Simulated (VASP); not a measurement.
# SnS2 (Berndtite-2T) (P-3m1) in VASP: notebook

Runs on SnS2 (Berndtite-2T). Level: PBE. Tasks: single point, relaxation of cell and atoms.

Program: VASP 6.6.1. These are calculated values, not measurements. Logs are shortened: lines on timing, memory, paths and dates and some standing lists are left out, and cuts for length are marked.

### 1 Starting point

Symmetry: P-3m1, No. 164, trigonal system. Conventional cell: a = 3.639 Å, b = 3.639 Å, c = 5.868 Å, α = 90.00°, β = 90.00°, γ = 120.00°. Sn (site symmetry -3m) has 6 S at 2.56 Å as nearest neighbours. S (site symmetry 3m) is surrounded by 3 Sn at 2.56 Å.

### 2 Single point, PBE

INCAR

```
SYSTEM = SnS2
PREC = Accurate ; ENCUT = 520
EDIFF = 1E-7 ; ISMEAR = 0
SIGMA = 0.028999999999999998 ; LREAL = .False.
LASPH = .True. ; NELM = 80
ALGO = Normal ; ISIF = 2
LWAVE = .False. ; LCHARG = .False.
GGA = PE
```

KPOINTS

```
Automatic mesh
0
Gamma
  8 8 5
  0 0 0
```

POSCAR

```
SnS2
1.0
    3.6390000000      0.0000000000      0.0000000000
   -1.8195000000      3.1514664444      0.0000000000
    0.0000000000      0.0000000000      5.8680000000
Sn S
1 2
Direct
    0.0000000000      0.0000000000      0.0000000000
    0.6666666667      0.3333333333      0.7500000000
    0.3333333333      0.6666666667      0.2500000000
```

Potentials or basis: VASP PAW PBE potentials, release 64 (Sn_d, S).

Command:

```console
cat potpaw_PBE.64/Sn_d/POTCAR potpaw_PBE.64/S/POTCAR > POTCAR
mpirun -np 1 vasp_std > vasp.out
```

OUTCAR:

```text
SYSTEM = SnS2
   PREC = Accurate
   ENCUT = 520
   EDIFF = 1E-7
   ISMEAR = 0
   LREAL = .False.
   LASPH = .True.
   NELM = 80
   ISIF = 2
   GGA = PE

 ion  position               nearest neighbor table
   1  0.000  0.000  0.000-   2 2.56   3 2.56   2 2.56   3 2.56   2 2.56   3 2.56
   2  0.667  0.333  0.750-   1 2.56   1 2.56   1 2.56
   3  0.333  0.667  0.250-   1 2.56   1 2.56   1 2.56

  LATTYP: Found a hexagonal cell.
 ALAT       =     3.6390000000
 C/A-ratio  =     1.6125309151

  Lattice vectors:

 A1 = (   3.6390000000,   0.0000000000,   0.0000000000)
 A2 = (  -1.8195000000,   3.1514664444,   0.0000000000)
 A3 = (   0.0000000000,   0.0000000000,   5.8680000000)

Analysis of symmetry for initial positions (statically):
=====================================================================
 Subroutine PRICEL returns:
 Original cell was already a primitive cell.

 Routine SETGRP: Setting up the symmetry group for a
 hexagonal supercell.

 Subroutine GETGRP returns: Found 12 space group operations
 (whereof 12 operations were pure point group operations)
 out of a pool of 24 trial point group operations.

The static configuration has the point symmetry D_3d.

Analysis of symmetry for dynamics (positions and initial velocities):
=====================================================================
 Subroutine PRICEL returns:
 Original cell was already a primitive cell.

 Routine SETGRP: Setting up the symmetry group for a
 hexagonal supercell.

 Subroutine GETGRP returns: Found 12 space group operations
 (whereof 12 operations were pure point group operations)
 out of a pool of 24 trial point group operations.

The dynamic configuration has the point symmetry D_3d.

 Subroutine INISYM returns: Found 12 space group operations
 (whereof 12 operations are pure point group operations),
 and found     1 'primitive' translations

----------------------------------------------------------------------------------------

                                     Primitive cell

  volume of cell :      67.2953

  direct lattice vectors                    reciprocal lattice vectors
     3.639000000  0.000000000  0.000000000     0.274800769  0.158656298  0.000000000
    -1.819500000  3.151466444  0.000000000     0.000000000  0.317312596  0.000000000
     0.000000000  0.000000000  5.868000000     0.000000000  0.000000000  0.170415815

  length of vectors
     3.639000000  3.639000000  5.868000000     0.317312596  0.317312596  0.170415815

[... 85 lines left out ...]
   NSW    =      0    number of steps for IOM
   IBRION =     -1    ionic relax: 0-MD 1-quasi-New 2-CG
   NFREE  =      0    steps in history (QN), initial steepest desc. (CG)
   ISIF   =      2    stress and relaxation
   ISYM   =      2    0-nonsym 1-usesym 2-fastsym
   POTIM  = 0.5000    time-step for ionic-motion
   TEBEG  =    0.0;   TEEND  =   0.0 temperature during run
   PSTRESS=    0.0 pullay stress
   NELECT =      26.0000    total number of electrons
   NUPDOWN=      -1.0000    fix difference up-down
   EMIN   =  10.00;   EMAX   =-10.00  energy-range for DOS
   EFERMI =   0.00;   METHOD = LEGACY
   ISMEAR =     0;   SIGMA  =   0.03  broadening in eV -4-tet -1-fermi 0-gaus
   EFERMI_NEDOS =   21; number of points for ismear=-14 and -15
   IALGO  =     38    algorithm
   IMIX   =      4    mixing-type and parameters
     AMIX     =   0.40;   BMIX     =  1.00
     AMIX_MAG =   1.60;   BMIX_MAG =  1.00
  volume/ion in A,a.u.               =      22.43       151.38
  Fermi-wavevector in a.u.,A,eV,Ry     =   1.192352  2.253218 19.343434  1.421702
  Thomas-Fermi vector in A             =   2.328392
   LORBIT       =      0    0 simple, 1 ext, 2 COOP (PROOUT), +10 PAW based schemes
   GGA     = PE    functional components
   LHFCALC =     F    Hartree Fock is set to
   AEXX    =    0.0000 exact exchange contribution
   IVDW    =     0    specifies the selected vdW correction
   LEPSILON=     F    determine dielectric tensor
   LRPA    =     F    only Hartree local field effects (RPA)
 non-spin polarized calculation
 Gauss-broadening in eV      SIGMA  =   0.03
  energy-cutoff  :      520.00
  volume of cell :       67.30
 maximum number of plane-waves:      1840
 NGX is ok and might be reduce to    28
   NGX = 13   NGY = 13   NGZ = 21

 number of electron      26.0000007 magnetization

 Free energy of the ion-electron system (eV)
  ---------------------------------------------------
  ext. energy  EPLUGINS =         0.00000000
  ---------------------------------------------------
  free energy    TOTEN  =       -13.13867443 eV

  energy without entropy =      -13.13867443  energy(sigma->0) =      -13.13867443

 E-fermi :   4.9111     XC(G=0):  -9.6607

 val. band max:        4.7950728451   @ k =   0.0000   0.0000   0.0000
 cond. band min:       6.2707616309   @ k =   0.5000   0.0000   0.4000
 fundamental gap:      1.4756887858
 Fermi energy:         4.9110988542

 k-point     1 :       0.0000    0.0000    0.0000
  band No.  band energies     occupation
      1     -16.1446      2.00000
      2     -16.1446      2.00000
      3     -16.1002      2.00000
      4     -16.0717      2.00000
      5     -16.0717      2.00000
      6      -9.0627      2.00000
[... 457 lines left out ...]
      4     -16.0680      2.00000
      5     -16.0386      2.00000
      6      -7.2080      2.00000
[... 9 lines left out ...]
     16      11.4069      0.00000
     17      12.0533      0.00000

 [... further k-points ...]

------------------------ aborting loop because EDIFF is reached ----------------------------------------

  FORCE on cell =-STRESS in cart. coord.  units (eV):
  Direction    XX          YY          ZZ          XY          YZ          ZX
  --------------------------------------------------------------------------------------
  -------------------------------------------------------------------------------------
  Total        1.7947431      1.7947431      1.6499971      0.0000000      0.0000000      0.0000000
  in kB       42.7295208     42.7295208     39.2833859      0.0000000      0.0000000      0.0000000
  external PRESSURE =      41.5808091 kB  Pullay stress =       0.0000000 kB

 VOLUME and BASIS-vectors are now :
 -----------------------------------------------------------------------------
  energy-cutoff  :      520.00
  volume of cell :       67.30
      direct lattice vectors                 reciprocal lattice vectors
     3.639000000  0.000000000  0.000000000     0.274800769  0.158656298  0.000000000
    -1.819500000  3.151466444  0.000000000     0.000000000  0.317312596  0.000000000
     0.000000000  0.000000000  5.868000000     0.000000000  0.000000000  0.170415815

 POSITION                                       TOTAL-FORCE (eV/Angst)
 -----------------------------------------------------------------------------------
      0.00000      0.00000      0.00000        -0.000000      0.000000      0.000000
      1.81950      1.05049      4.40100         0.000000      0.000000     -0.240805
     -0.00000      2.10098      1.46700        -0.000000     -0.000000      0.240805
 -----------------------------------------------------------------------------------
    total drift:                               -0.000000     -0.000000     -0.000000

  FREE ENERGIE OF THE ION-ELECTRON SYSTEM (eV)
  ---------------------------------------------------
  free  energy   TOTEN  =       -13.1386744331 eV

  energy  without entropy=      -13.1386744331  energy(sigma->0) =      -13.13867443
```

OSZICAR:

```text
N       E                     dE             d eps       ncg     rms          rms(c)
DAV:   1     0.203152142418E+03    0.20315E+03   -0.12724E+04  1368   0.183E+03
DAV:   2     0.864827729417E+01   -0.19450E+03   -0.19113E+03  1488   0.410E+02
DAV:   3    -0.129022107185E+02   -0.21550E+02   -0.20778E+02  1689   0.124E+02
DAV:   4    -0.136273386745E+02   -0.72513E+00   -0.72402E+00  1719   0.238E+01
DAV:   5    -0.136459625366E+02   -0.18624E-01   -0.18622E-01  2095   0.383E+00    0.893E+00
DAV:   6    -0.131656133771E+02    0.48035E+00   -0.11616E+00  2039   0.125E+01    0.645E+00
DAV:   7    -0.131391499318E+02    0.26463E-01   -0.31696E-01  1866   0.402E+00    0.201E+00
DAV:   8    -0.131382014018E+02    0.94853E-03   -0.30035E-02  1803   0.191E+00    0.668E-01
DAV:   9    -0.131386272738E+02   -0.42587E-03   -0.25938E-03  1776   0.424E-01    0.151E-01
DAV:  10    -0.131386174551E+02    0.98187E-05   -0.32847E-04  1992   0.166E-01    0.818E-02
DAV:  11    -0.131386706916E+02   -0.53237E-04   -0.79056E-05  1655   0.591E-02    0.171E-02
DAV:  12    -0.131386723705E+02   -0.16789E-05   -0.34910E-06  1948   0.150E-02    0.151E-02
DAV:  13    -0.131386744319E+02   -0.20613E-05   -0.42130E-06  1556   0.162E-02    0.331E-03
DAV:  14    -0.131386744331E+02   -0.12365E-08   -0.11321E-07  1597   0.266E-03
   1 F= -.13138674E+02 E0= -.13138674E+02  d E =-.788931E-11
```

stdout:

```text
POSCAR found type information on POSCAR SnS
 POSCAR found :  2 types and       3 ions
 scaLAPACK will be used
 LDA part: xc-table for (Slater+PW92), standard interpolation
 POSCAR, INCAR and KPOINTS ok, starting setup
 FFT: planning ... GRIDC
 FFT: planning ... GRID_SOFT
 FFT: planning ... GRID
 WAVECAR not read
 entering main loop
```

Wall time 38 s (1 thread of Intel Xeon Platinum 8375C at 2.90GHz (Ice Lake), shared host); peak memory 0.2 GiB.

What came out:

- Free energy: -13.1387 eV
- Pressure: 4.2 GPa
- Largest force: 0.241 eV/Å
- Band gap on the k mesh: 1.48 eV, indirect (least direct gap 1.95 eV)

Forces in eV/Å, atoms in the order of the input:
```
Sn   0.000  0.000  0.000
S    0.000  0.000 -0.241
S    0.000  0.000  0.241
```

Caveat: spin-orbit coupling is left out, which moves the levels of the heavy elements; an odd mesh through Γ misses points on the zone boundary, where band edges often lie; this functional lacks dispersion, which binds the layers, so the pressure and a relaxed spacing across them are unreliable.

### 3 Relaxation of cell and atoms, PBE

INCAR

```
SYSTEM = SnS2
  PREC = Accurate
  ENCUT = 980
  EDIFF = 1E-7
  ISMEAR = -1
  SIGMA = 0.05
  LREAL = .False.
  LASPH = .True.
  NELM = 60
  ALGO = Normal
  ISIF = 3
  LWAVE = .False.
  LCHARG = .False.
  GGA = PE
  IBRION = 2
  NSW = 60
  EDIFFG = -0.01
```

KPOINTS

```
regular mesh
0
Gamma
  8 8 5
  0 0 0
```

POSCAR is that of step 2.

Potentials or basis: VASP PAW PBE potentials, release 64 (Sn_d, S_h).

Command:

```console
cat potpaw_PBE.64/Sn_d/POTCAR potpaw_PBE.64/S_h/POTCAR > POTCAR
mpirun -np 1 vasp_std > vasp.out
```

It took 33 min on 1 thread of Intel Xeon Platinum 8375C at 2.90GHz (Ice Lake), shared host; peak memory 0.4 GiB.

Results (log left out):

```yaml
Free_energy: -13.2135 eV
Relaxed_volume: 27.01 Å³/atom
Relaxed_cell: a = 3.702 Å, b = 3.702 Å, c = 6.826 Å, α = 90.00°, β = 90.00°, γ = 120.00°
Space_group_after_relaxing_to_0.05_Å: P-3m1 (No. 164)
Energy_gained_by_relaxing: 27.9 meV/atom
Ionic_steps: 39
Pressure_after_relaxing: 0.0 GPa
Largest_force_after_relaxing: 0.004 eV/Å
Band_gap_on_the_k_mesh: 1.54 eV, indirect (least direct gap 1.80 eV)
```

Forces on the atoms (eV/Å):
```
Sn   0.000  0.000  0.000
S    0.000  0.000 -0.004
S    0.000  0.000  0.004
```

The path:
```tsv
step	energy change (eV)	largest force (eV/Å)	pressure (GPa)	volume (Å³)
1	0.0000	0.2493	4.28	67.30
2	-0.0157	0.5976	-2.60	73.31
3	-0.0427	0.2485	0.13	70.53
4	-0.0475	0.1840	0.11	70.95
5	-0.0523	0.0555	0.06	71.80
6	-0.0573	0.0507	0.12	72.19
7	-0.0683	0.0329	0.38	73.35
8	-0.0739	0.0196	1.09	75.57
9	-0.0760	0.0189	0.82	76.18
10	-0.0789	0.1294	0.06	78.02
11	-0.0790	0.1410	-0.02	78.22
12	-0.0803	0.1160	-0.02	78.40
13	-0.0824	0.0419	-0.02	78.94
14	-0.0827	0.0096	-0.04	79.18
15	-0.0827	0.0122	-0.04	79.16
16	-0.0827	0.0051	0.01	79.14
17	-0.0827	0.0007	0.05	79.12
18	-0.0827	0.0126	0.12	79.08
19	-0.0827	0.0049	0.08	79.11
20	-0.0827	0.0036	0.08	79.13
21	-0.0828	0.0008	0.08	79.19
22	-0.0829	0.0090	0.08	79.31
23	-0.0829	0.0254	0.09	79.55
24	-0.0829	0.0180	0.09	79.45
25	-0.0830	0.0225	0.06	79.55
26	-0.0831	0.0351	-0.05	79.84
27	-0.0830	0.0601	-0.25	80.43
28	-0.0831	0.0426	-0.10	80.02
29	-0.0832	0.0382	-0.10	80.08
30	-0.0833	0.0246	-0.07	80.27
31	-0.0834	0.0028	-0.03	80.64
32	-0.0834	0.0061	-0.02	80.68
33	-0.0834	0.0126	-0.02	80.77
34	-0.0834	0.0087	-0.02	80.71
35	-0.0834	0.0074	-0.03	80.70
36	-0.0835	0.0103	0.01	80.75
37	-0.0835	0.0130	0.03	80.79
38	-0.0835	0.0185	0.08	80.88
39	-0.0836	0.0041	0.04	81.02
```

Final structure:
```
Sn S
1.0
     3.70223    0.00000    0.00000
    -1.85111    3.20622    0.00000
     0.00000    0.00000    6.82585
Sn S
1 2
Direct
  0.00000 0.00000 0.00000
  0.66667 0.33333 0.78351
  0.33333 0.66667 0.21649
```

Levels at points of the mesh, in eV from the valence-band top:
```csv
k point,band 9,band 10,band 11,band 12,band 13,band 14,band 15,band 16,band 17
"(0.00, 0.00, 0.00)",-0.48,-0.48,-0.37,-0.12,-0.12,2.04,3.79,5.42,5.42
"(0.50, 0.00, 0.00)",-4.12,-2.19,-2.05,-0.49,-0.22,1.62,4.69,6.40,6.51
```

Caveat: the volume moved by over 15 % at a fixed basis, so the end points are rough; spin-orbit coupling is left out, which moves the levels of the heavy elements; an odd mesh through Γ misses points on the zone boundary, where band edges often lie; this functional lacks dispersion, which binds the layers, so the pressure and a relaxed spacing across them are unreliable, and here the layers came unbound; the volume moved by +20 % from the deposited cell, more than functionals usually miss. Zero-point motion and thermal expansion aren't in these numbers.

### 4 Relaxation of cell and atoms, PBE

INCAR

```
SYSTEM = SnS2
PREC     = Accurate       ! precision mode
ENCUT    = 580            ! plane-wave cutoff, eV
EDIFF    = 1E-7           ! SCF threshold, eV
ISMEAR   = -1             ! smearing method
SIGMA    = 0.05           ! smearing width, eV
LREAL    = .False.        ! projectors in reciprocal space
LASPH    = .True.         ! aspherical terms in the spheres
NELM     = 100            ! most SCF steps
ALGO     = Normal         ! electronic algorithm
ISIF     = 3              ! what is computed and relaxed
LWAVE    = .False.        ! write WAVECAR
LCHARG   = .False.        ! write CHGCAR
GGA      = PE             ! functional
IBRION   = 2              ! ionic algorithm
NSW      = 60             ! ionic steps
EDIFFG   = -0.005         ! ionic threshold
```

KPOINTS

```
Automatic mesh
0
Gamma
  8 8 5
  0 0 0
```

POSCAR is that of step 3.

Potentials or basis: VASP PAW PBE potentials, release 54 (Sn, S).

Command:

```console
cat potpaw_PBE.54/Sn/POTCAR potpaw_PBE.54/S/POTCAR > POTCAR
mpirun -np 1 vasp_std > vasp.out
```

Wall time 11 min (1 thread of Intel Xeon Platinum 8375C at 2.90GHz (Ice Lake), shared host); peak memory 0.22 GiB.

The run converged. Its results:

| Property | Result |
| --- | --- |
| Free energy | -13.2533 eV |
| Relaxed volume | 27.06 Å³/atom |
| Relaxed cell | a = 3.698 Å, b = 3.698 Å, c = 6.855 Å, α = 90.00°, β = 90.00°, γ = 120.00° |
| Space group after relaxing (to 0.05 Å) | P-3m1 (No. 164) |
| Energy gained by relaxing | 26.7 meV/atom |
| Ionic steps | 38 |
| Pressure after relaxing | 0.0 GPa |
| Largest force after relaxing | 0.003 eV/Å |
| Band gap on the k mesh | 1.54 eV, indirect (least direct gap 1.82 eV) |

Forces in eV/Å, atoms in the order of the input:
```
Sn   0.000  0.000  0.000
S    0.000  0.000 -0.003
S    0.000  0.000  0.003
```

The path:
| step | energy change (eV) | largest force (eV/Å) | pressure (GPa) | volume (Å³) |
| --- | --- | --- | --- | --- |
| 1 | 0.0000 | 0.2413 | 4.15 | 67.30 |
| 2 | -0.0112 | 0.6066 | -2.68 | 73.11 |
| 3 | -0.0389 | 0.2446 | 0.15 | 70.34 |
| 4 | -0.0436 | 0.1847 | 0.11 | 70.76 |
| 5 | -0.0494 | 0.0180 | 0.04 | 71.95 |
| 6 | -0.0536 | 0.0160 | 0.05 | 72.31 |
| 7 | -0.0635 | 0.0073 | 0.13 | 73.41 |
| 8 | -0.0743 | 0.0203 | 0.47 | 75.55 |
| 9 | -0.0683 | 0.1380 | 1.64 | 79.65 |
| 10 | -0.0750 | 0.0994 | 1.07 | 77.43 |
| 11 | -0.0783 | 0.0056 | 0.42 | 78.65 |
| 12 | -0.0788 | 0.0773 | 0.00 | 79.51 |
| 13 | -0.0789 | 0.0673 | 0.06 | 79.39 |
| 14 | -0.0793 | 0.0532 | 0.03 | 79.50 |
| 15 | -0.0799 | 0.0111 | -0.06 | 79.82 |
| 16 | -0.0799 | 0.0151 | -0.05 | 79.79 |
| 17 | -0.0799 | 0.0038 | 0.01 | 79.74 |
| 18 | -0.0799 | 0.0022 | 0.02 | 79.74 |
| 19 | -0.0799 | 0.0036 | 0.02 | 79.75 |
| 20 | -0.0799 | 0.0048 | 0.02 | 79.76 |
| 21 | -0.0799 | 0.0071 | 0.02 | 79.78 |
| 22 | -0.0799 | 0.0115 | 0.02 | 79.82 |
| 23 | -0.0799 | 0.0204 | 0.02 | 79.91 |
| 24 | -0.0799 | 0.0154 | 0.02 | 79.86 |
| 25 | -0.0799 | 0.0153 | 0.02 | 79.87 |
| 26 | -0.0799 | 0.0160 | 0.02 | 79.90 |
| 27 | -0.0800 | 0.0168 | 0.01 | 79.97 |
| 28 | -0.0800 | 0.0179 | 0.00 | 80.09 |
| 29 | -0.0801 | 0.0205 | -0.02 | 80.35 |
| 30 | -0.0801 | 0.0256 | -0.07 | 80.87 |
| 31 | -0.0802 | 0.0177 | -0.03 | 80.91 |
| 32 | -0.0802 | 0.0088 | 0.00 | 80.95 |
| 33 | -0.0802 | 0.0091 | 0.08 | 81.04 |
| 34 | -0.0802 | 0.0020 | 0.05 | 81.01 |
| 35 | -0.0802 | 0.0003 | 0.04 | 81.00 |
| 36 | -0.0802 | 0.0010 | 0.03 | 81.05 |
| 37 | -0.0802 | 0.0033 | 0.00 | 81.20 |
| 38 | -0.0802 | 0.0035 | 0.00 | 81.18 |

Final structure:
```
Sn S
1.0
     3.69792    0.00000    0.00000
    -1.84896    3.20249    0.00000
     0.00000    0.00000    6.85516
Sn S
1 2
Direct
  0.00000 0.00000 0.00000
  0.66667 0.33333 0.78446
  0.33333 0.66667 0.21554
```

Levels at points of the mesh, in eV from the valence-band top:
| k point | band 6 | band 7 | band 8 | band 9 | band 10 | band 11 |
| --- | --- | --- | --- | --- | --- | --- |
| (0.00, 0.00, 0.00) | -0.39 | -0.12 | -0.12 | 2.07 | 3.80 | 5.43 |
| (0.50, 0.00, 0.00) | -2.06 | -0.50 | -0.22 | 1.63 | 4.71 | 6.40 |

Caveat: the volume moved by over 15 % at a fixed basis, so the end points are rough; spin-orbit coupling is left out, which moves the levels of the heavy elements; an odd mesh through Γ misses points on the zone boundary, where band edges often lie; this functional lacks dispersion, which binds the layers, so the pressure and a relaxed spacing across them are unreliable, and here the layers came unbound; the volume moved by +21 % from the deposited cell, more than functionals usually miss. Zero-point motion and thermal expansion aren't in these numbers.

### 5 Overview

| task | potentials or basis | cell | cutoff (eV) | smearing | gap on the mesh (eV) | pressure (GPa) | relaxed volume (Å³/atom) |
| --- | --- | --- | --- | --- | --- | --- | --- |
| single point | VASP PAW PBE potentials, release 64 (Sn_d, S) | as given | 520 | gaussian 0.029 eV | 1.48 | 4.2 | - |
| relaxation of cell and atoms | VASP PAW PBE potentials, release 64 (Sn_d, S_h) | relaxed | 980 | fermi-dirac 0.05 eV | 1.54 | 0.0 | 27.01 |
| relaxation of cell and atoms | VASP PAW PBE potentials, release 54 (Sn, S) | relaxed | 580 | fermi-dirac 0.05 eV | 1.54 | 0.0 | 27.06 |

Alike in all rows: level PBE; no spin polarisation; k mesh 8 × 8 × 5.

Caveats: spin-orbit coupling is left out, which moves the levels of the heavy elements; an odd mesh through Γ misses points on the zone boundary, where band edges often lie; the volume moved by over 15 % at a fixed basis, so the end points are rough (some runs); this functional lacks dispersion, which binds the layers, so the pressure and a relaxed spacing across them are unreliable, and here the layers came unbound (some runs); this functional lacks dispersion, which binds the layers, so the pressure and a relaxed spacing across them are unreliable (some runs); the volume moved by +20 % from the deposited cell, more than functionals usually miss (some runs); the volume moved by +21 % from the deposited cell, more than functionals usually miss (some runs).

Absolute energies hang on the potentials; compare differences alone.
